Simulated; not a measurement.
**P: the effect of functional**

P, a slab with vacuum:

```
CELL_PARAMETERS angstrom
3.26169 0.00000 0.00000
0.00000 34.62308 0.00000
0.00000 0.00000 4.60100
ATOMIC_POSITIONS crystal
P 0.50000 0.97026 0.90785
P 0.50000 0.02974 0.09215
P 0.00000 0.02974 0.40785
P 0.00000 0.97026 0.59215
```

The slab is cut from a database's or a generator's crystal, which needn't be the stable form of the element.

The cell isn't the ideal one: volume scaled by 0.98.

Alike in all runs:

| Item | Value |
| --- | --- |
| Program | unnamed code |
| Task | single point |
| Potentials or basis | all-electron LAPW, scalar-relativistic |
| Basis error allowed | 0.002 eV/atom |
| k mesh | 8 × 1 × 6 |
| Occupations | fermi-dirac, width 0.05 eV |
| Spin | no spin polarisation |

```csv
functional,cutoff,gap on the mesh (eV),largest force (eV/Å)
LDA,229 eV (chosen from the basis error),?,?
PBEsol,228 eV (chosen from the basis error),0.88,0.43
r2SCAN,228 eV (chosen from the basis error),1.09,0.28
```

**Question.** What does the run with functional LDA give?

**Answer.** gap on the mesh 0.84 eV; largest force 0.30 eV/Å.

A k mesh can miss the band edges.

Runs at the PBE level aren't shown here.

Wall time of the runs with 4 atoms in the input: LDA single point, 25 s on 2 threads of Arm Neoverse V2; r2SCAN single point, 27 s on 2 threads of Arm Neoverse V2; PBEsol single point, 30 s on 2 threads of Arm Neoverse V1. This isn't a like-for-like benchmark. The hosts were shared, so the times are rough. The program was a development build.
